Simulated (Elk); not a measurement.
# AgRh (P-6m2) in Elk: equation of state

Aim: energy against volume of AgRh in PBE, for its equilibrium volume and stiffness.

Everything below comes from runs of Elk 11.2.3 (patched build). Logs are shortened: lines on timing, memory, paths and dates and some standing lists are left out, and cuts for length are marked.

## 1. The structure

It takes space group P-6m2 (No. 187, hexagonal). Conventional cell: a = 2.778 Å, b = 2.778 Å, c = 4.809 Å, α = 90.00°, β = 90.00°, γ = 120.00°. Ag (site symmetry -6m2) has 6 Ag at 2.78 Å and 6 Rh at 2.89 Å as nearest neighbours. Rh (site symmetry -6m2) is surrounded by 6 Rh at 2.78 Å and 6 Ag at 2.89 Å.

The cell comes from a database or a generator and needn't be the stable form of this composition.

## 2. Equation of state, PBE, 15.10 Å³/atom (volume scaled by 0.94)

Contents of elk.in:

```
tasks
  0

xctype
  20

rgkmax
  10.0

gmaxvr
  20.0

lmaxapw
  10

lmaxo
  10

nrmtscf
  1.5

nxlo
  2

lorbcnd
  .true.

nempty
  8

epspot
  1e-06

epsengy
  1e-05

maxscl
  120

stype
  3

swidth
  0.001837466

tforce
  .true.

sppath
  './'

avec
  5.14173089891 0.00000000000 0.00000000000
  -2.57086544936 4.45286957781 0.00000000000
  0.00000000000 0.00000000000 8.90144100019

atoms
  2
  'Ag.in'
  1
  0.0000000000 0.0000000000 0.5000000000   0.000 0.000 0.000
  'Rh.in'
  1
  0.6666666667 0.3333333333 0.0000000000   0.000 0.000 0.000

ngridk
  11 11 6
```

Contents of Ag.in:

```
 'Ag'                                       : spsymb
 'silver'                                   : spname
  -47.0000                                  : spzn
   196631.6998                              : spmass
  0.291730E-06    2.4600    45.2731    600    : rminsp, rmt, rmaxsp, nrmt
  15                                        : nstsp
   1   0   1   2.00000  T                   : nsp, lsp, ksp, occsp, spcore
   2   0   1   2.00000  T
   2   1   1   2.00000  T
   2   1   2   4.00000  T
   3   0   1   2.00000  T
   3   1   1   2.00000  T
   3   1   2   4.00000  T
   3   2   2   4.00000  T
   3   2   3   6.00000  T
   4   0   1   2.00000  F
   4   1   1   2.00000  F
   4   1   2   4.00000  F
   4   2   2   4.00000  F
   4   2   3   6.00000  F
   5   0   1   1.00000  F
   1                                        : apword
    0.1500   0  F                           : apwe0, apwdm, apwve
   0                                        : nlx
   6                                        : nlorb
   0   2                                    : lorbl, lorbord
    0.1500   0  F                           : lorbe0, lorbdm, lorbve
    0.1500   1  F
   1   2                                    : lorbl, lorbord
    0.1500   0  F                           : lorbe0, lorbdm, lorbve
    0.1500   1  F
   2   2                                    : lorbl, lorbord
    0.1500   0  F                           : lorbe0, lorbdm, lorbve
    0.1500   1  F
   0   2                                    : lorbl, lorbord
    0.1500   0  F                           : lorbe0, lorbdm, lorbve
   -3.4920   0  T
   1   2                                    : lorbl, lorbord
    0.1500   0  F                           : lorbe0, lorbdm, lorbve
   -2.0961   0  T
   2   2                                    : lorbl, lorbord
    0.1500   0  F                           : lorbe0, lorbdm, lorbve
   -0.2735   0  T
```

Contents of Rh.in:

```
 'Rh'                                       : spsymb
 'rhodium'                                  : spname
  -45.0000                                  : spzn
   187585.2511                              : spmass
  0.298142E-06    2.4600    45.1320    600    : rminsp, rmt, rmaxsp, nrmt
  15                                        : nstsp
   1   0   1   2.00000  T                   : nsp, lsp, ksp, occsp, spcore
   2   0   1   2.00000  T
   2   1   1   2.00000  T
   2   1   2   4.00000  T
   3   0   1   2.00000  T
   3   1   1   2.00000  T
   3   1   2   4.00000  T
   3   2   2   4.00000  T
   3   2   3   6.00000  T
   4   0   1   2.00000  F
   4   1   1   2.00000  F
   4   1   2   4.00000  F
   4   2   2   4.00000  F
   4   2   3   4.00000  F
   5   0   1   1.00000  F
   1                                        : apword
    0.1500   0  F                           : apwe0, apwdm, apwve
   0                                        : nlx
   6                                        : nlorb
   0   2                                    : lorbl, lorbord
    0.1500   0  F                           : lorbe0, lorbdm, lorbve
    0.1500   1  F
   1   2                                    : lorbl, lorbord
    0.1500   0  F                           : lorbe0, lorbdm, lorbve
    0.1500   1  F
   2   2                                    : lorbl, lorbord
    0.1500   0  F                           : lorbe0, lorbdm, lorbve
    0.1500   1  F
   0   2                                    : lorbl, lorbord
    0.1500   0  F                           : lorbe0, lorbdm, lorbve
   -3.0301   0  T
   1   2                                    : lorbl, lorbord
    0.1500   0  F                           : lorbe0, lorbdm, lorbve
   -1.8089   0  T
   2   2                                    : lorbl, lorbord
    0.1500   0  F                           : lorbe0, lorbdm, lorbve
   -0.2190   0  T
```

Potentials or basis: APW+lo converged.

Command:

```console
> OMP_NUM_THREADS=2 elk
```

INFO.OUT:

```text
┌─────────────────────────┐
│ Elk code version 11.2.3 │
└─────────────────────────┘

All units are atomic (Hartree, Bohr, etc.)

┌─────────────────────────────────────────────────┐
│ Ground-state run starting from atomic densities │
└─────────────────────────────────────────────────┘

Lattice vectors :
   5.141730899       0.000000000       0.000000000
  -2.570865449       4.452869578       0.000000000
   0.000000000       0.000000000       8.901441000

Reciprocal lattice vectors :
   1.221998084      0.7055209228      -0.000000000
   0.000000000       1.411041846       0.000000000
   0.000000000      -0.000000000      0.7058615911

Unit cell volume      :    203.8025605
Brillouin zone volume :    1.217110388

Muffin-tin inner radius fraction :   0.1000000000E-01

Nuclei treated as point charges

Species : 1 (Ag)
 parameters loaded from : Ag.in
 name : silver
 nuclear charge    :   -47.00000000
 electronic charge :    47.00000000
 atomic mass :    196631.6998
 muffin-tin radius :    2.460000000
 number of radial points in muffin-tin :    897
 inner part over the whole radius :   0.9876961862E-02
 number on inner part of muffin-tin    :    644
 approximate nuclear radius :   0.8648227117E-04
 number of mesh points to nuclear radius :    335
 atomic positions (lattice), magnetic fields (Cartesian) :
  1 :   0.00000000  0.00000000  0.00000000    0.00000000  0.00000000  0.00000000

Species : 2 (Rh)
 parameters loaded from : Rh.in
 name : rhodium
 nuclear charge    :   -45.00000000
 electronic charge :    45.00000000
 atomic mass :    187585.2511
 muffin-tin radius :    2.460000000
 number of radial points in muffin-tin :    897
 inner part over the whole radius :   0.9937782709E-02
 number on inner part of muffin-tin    :    644
 approximate nuclear radius :   0.8524867730E-04
 number of mesh points to nuclear radius :    334
 atomic positions (lattice), magnetic fields (Cartesian) :
  1 :   0.66666667  0.33333333  0.50000000    0.00000000  0.00000000  0.00000000

Total number of atoms per unit cell :    2
Total muffin-tin volume :    124.7165034
 ratio of muffin-tin to unit cell volume :   0.6119476766

Spin treatment :
 spin-unpolarised

Number of Bravais lattice symmetries :   24
Number of crystal symmetries         :   12
Crystal has no inversion symmetry
Complex Hermitian eigensolver will be used

k-point grid :     11    11     6
k-point offset :    0.000000000       0.000000000       0.000000000
k-point set is reduced with full crystal symmetry group
Total number of k-points :      104

Muffin-tin radius times maximum |G+k| :    10.00000000
 using average radius
Maximum |G+k| for APW functions       :    4.065040650
Maximum (1/2)|G+k|²                   :    8.262277745
Maximum |G| for potential and density :    20.00000000
Constant for pseudocharge density :   12
 order of it for each species :   19  19
 order of it for pair densities of each species (exact exchange by exxq0 0: 23) :   19  19
Radial integration step length :    1

G-vector grid sizes :     35    35    60
Number of G-vectors :    27513

Maximum angular momentum used for
 APW functions            :   10
 outer part of muffin-tin :   10
 inner part of muffin-tin :    2

Total nuclear charge    :   -92.00000000
Total core charge       :    56.00000000
Total valence charge    :    36.00000000
Total excess charge     :    0.000000000
Total electronic charge :    92.00000000

Effective Wigner radius, rₛ :   0.8086819193

Number of empty states         :     16
Total number of valence states :     35
Total number of core states    :     56

Conduction state local-orbitals added automatically
Third-order local-orbitals added for an l without core states : F
Total number of local-orbitals :    310

Exchange-correlation functional :     20     0     0
 Perdew-Burke-Ernzerhof, Phys. Rev. Lett. 77, 3865 (1996)
 gradient requirement :    1
 generalised gradient approximation (GGA)

Smearing type :    3
 Fermi-Dirac
Smearing width :   0.1837466000E-02
Effective electronic temperature (K) :    580.2258717

Mixing type :    3
 Broyden mixing, J. Phys. A: Math. Gen. 17, L317 (1984)

Kohn-Sham potential initialised from atomic data

┌──────────────────────────────┐
│ Self-consistent loop started │
└──────────────────────────────┘

┌─────────────────┐
│ Loop number : 1 │
└─────────────────┘

Energies :
 Fermi                       :     0.17800251687470
 sum of occupied eigenvalues :     -6045.9982692546
 electron kinetic            :      10542.319348359
 core electron kinetic       :      10204.537950977
 Coulomb                     :     -20357.679636330
 Coulomb potential           :     -16214.649697068
 nuclear-nuclear             :     -1307.9840501794
 electron-nuclear            :     -21923.529762396
 Madelung                    :     -12250.354787796
 xc potential                :     -373.66792054517
 exchange                    :     -282.92463441841
 correlation                 :     -4.9327899655588
 electron entropic           :    -0.10330091304263E-02
 total energy                :     -10103.218745364

Density of states at Fermi energy :    95.21873321
 (states/Hartree/unit cell)

Estimated indirect band gap :   0.1333097285E-03
 from k-point 29 to k-point 81
Estimated direct band gap   :   0.4340011741E-02
 at k-point 68

Charges :
 core                        :    56.00000000
 valence                     :    36.00000000
 interstitial                :    2.907113182
 muffin-tins (core leakage)
  species : 1 (Ag)
   atom 1                    :    45.46405122     ( -0.1133731168E-05)
  species : 2 (Rh)
   atom 1                    :    43.62883560     ( -0.1089759131E-05)
 total in muffin-tins        :    89.09288682
 total calculated charge     :    92.00000564
 total charge                :    92.00000000
 error                       :   0.5635214180E-05

┌─────────────────┐
│ Loop number : 2 │
└─────────────────┘

Energies :
 Fermi                       :     0.17932756137866
 sum of occupied eigenvalues :     -6046.0076305086
 electron kinetic            :      10542.453634025
 core electron kinetic       :      10204.495866895
 Coulomb                     :     -20357.939762341
 Coulomb potential           :     -16214.464161192
 nuclear-nuclear             :     -1307.9840501794
 electron-nuclear            :     -21924.236215789
 Madelung                    :     -12250.707681745
 xc potential                :     -373.99710334184
 exchange                    :     -282.94231043457
 correlation                 :     -4.9327994948918
 electron entropic           :    -0.10198736200238E-02
 total energy                :     -10103.362258119

Density of states at Fermi energy :    94.10219759
 (states/Hartree/unit cell)

Estimated indirect band gap :   0.3350450111E-03
 from k-point 78 to k-point 36
Estimated direct band gap   :   0.4967723442E-02
 at k-point 68

Charges :
 core                        :    56.00000000
 valence                     :    36.00000000
 interstitial                :    2.899764720
 muffin-tins (core leakage)
  species : 1 (Ag)
   atom 1                    :    45.48028862     ( -0.1133741904E-05)
  species : 2 (Rh)
   atom 1                    :    43.61994666     ( -0.1089806997E-05)
 total in muffin-tins        :    89.10023528
 total calculated charge     :    92.00000562
 total charge                :    92.00000000
 error                       :   0.5622459128E-05

RMS change in Kohn-Sham potential (target) :   0.1263353856     (  0.1000000000E-05)
Absolute change in total energy (target)   :   0.1435127551     (  0.1000000000E-04)

[... 16 loops left out; their totals and residuals stand in TOTENERGY.OUT and RMSDVS.OUT ...]

┌──────────────────┐
│ Loop number : 19 │
└──────────────────┘

Energies :
 Fermi                       :     0.36779378900058
 sum of occupied eigenvalues :     -6031.4471057708
 electron kinetic            :      10551.151956740
 core electron kinetic       :      10204.092891768
 Coulomb                     :     -20365.227007008
 Coulomb potential           :     -16206.308541174
 nuclear-nuclear             :     -1307.9840501794
 electron-nuclear            :     -21946.660823360
 Madelung                    :     -12262.072736421
 xc potential                :     -376.29052133667
 exchange                    :     -283.55121874396
 correlation                 :     -4.9311838981063
 electron entropic           :    -0.88868977709174E-03
 total energy                :     -10102.558341600

Density of states at Fermi energy :    78.61912931
 (states/Hartree/unit cell)

Estimated indirect band gap :   0.1770758987E-02
 from k-point 13 to k-point 4
Estimated direct band gap   :   0.6012270230E-02
 at k-point 90

Charges :
 core                        :    56.00000000
 valence                     :    36.00000000
 interstitial                :    2.571355740
 muffin-tins (core leakage)
  species : 1 (Ag)
   atom 1                    :    45.78809727     ( -0.1133928762E-05)
  species : 2 (Rh)
   atom 1                    :    43.64054699     ( -0.1091475355E-05)
 total in muffin-tins        :    89.42864426
 total calculated charge     :    92.00000546
 total charge                :    92.00000000
 error                       :   0.5457128665E-05

RMS change in Kohn-Sham potential (target) :   0.5847476397E-08 (  0.1000000000E-05)
Absolute change in total energy (target)   :   0.3943625416E-05 (  0.1000000000E-04)

Convergence targets achieved

┌──────────────────┐
│ Loop number : 20 │
└──────────────────┘

Energies :
 Fermi                       :     0.36779378402233
 sum of occupied eigenvalues :     -6031.4471060947
 electron kinetic            :      10551.151956431
 core electron kinetic       :      10204.092891536
 Coulomb                     :     -20365.227007037
 Coulomb potential           :     -16206.308541170
 nuclear-nuclear             :     -1307.9840501794
 electron-nuclear            :     -21946.660823450
 Madelung                    :     -12262.072736452
 xc potential                :     -376.29052135568
 exchange                    :     -283.55121874638
 correlation                 :     -4.9311838982175
 electron entropic           :    -0.88868978087298E-03
 total energy                :     -10102.558341940

Density of states at Fermi energy :    78.61912973
 (states/Hartree/unit cell)

Estimated indirect band gap :   0.1770758993E-02
 from k-point 13 to k-point 9
Estimated direct band gap   :   0.6012270361E-02
 at k-point 90

Charges :
 core                        :    56.00000000
 valence                     :    36.00000000
 interstitial                :    2.571355742
 muffin-tins (core leakage)
  species : 1 (Ag)
   atom 1                    :    45.78809726     ( -0.1133929448E-05)
  species : 2 (Rh)
   atom 1                    :    43.64054700     ( -0.1091476094E-05)
 total in muffin-tins        :    89.42864426
 total calculated charge     :    92.00000546
 total charge                :    92.00000000
 error                       :   0.5457131152E-05

┌──────────────────────────────┐
│ Self-consistent loop stopped │
└──────────────────────────────┘

Wrote STATE.OUT

Warning : forces can be off the total's slope at a low rgkmax or by a GGA

Forces :
 species :    1 (Ag)
  atom :    1
   Hellmann-Feynman          :     0.00000000    0.00000000    0.00000000
   IBS                       :    -0.00000000    0.00000000    0.00000000
   total force               :     0.00000000    0.00000000    0.00000000
   total magnitude           :     0.00000000
 species :    2 (Rh)
  atom :    1
   Hellmann-Feynman          :     0.00000000    0.00000000    0.00000000
   IBS                       :    -0.00000000   -0.00000000    0.00000000
   total force               :    -0.00000000   -0.00000000    0.00000000
   total magnitude           :     0.00000000
```

It took 4.7 min on 2 threads of Arm Neoverse V1, shared host; peak memory 0.21 GiB.

Results:

```yaml
Free_energy: -274904.6171 eV
Band_gap_on_the_k_mesh: none (metal or under the smearing width)
Density_of_states_at_the_Fermi_level: 2.89 states/eV per cell
```

## 3. Equation of state, PBE, 15.42 Å³/atom (volume scaled by 0.96)

Changes to elk.in since step 2:

```diff
@@ -52,5 +52,5 @@
 avec
-  5.14173089891 0.00000000000 0.00000000000
-  -2.57086544936 4.45286957781 0.00000000000
-  0.00000000000 0.00000000000 8.90144100019
+  5.17794146431 0.00000000000 0.00000000000
+  -2.58897073225 4.48422884756 0.00000000000
+  0.00000000000 0.00000000000 8.96412926986
```

Ag.in is that of step 2.

Rh.in is that of step 2.

Potentials or basis: APW+lo converged.

Command:

```console
> OMP_NUM_THREADS=2 elk
```

Run time: 4.9 min. Hardware: 2 threads of Arm Neoverse V1, shared host; peak memory 0.22 GiB.

The run converged. Its results:

```yaml
Free_energy: -274904.6421 eV
Band_gap_on_the_k_mesh: none (metal or under the smearing width)
Density_of_states_at_the_Fermi_level: 2.96 states/eV per cell
```

[end of part 1 of 2]
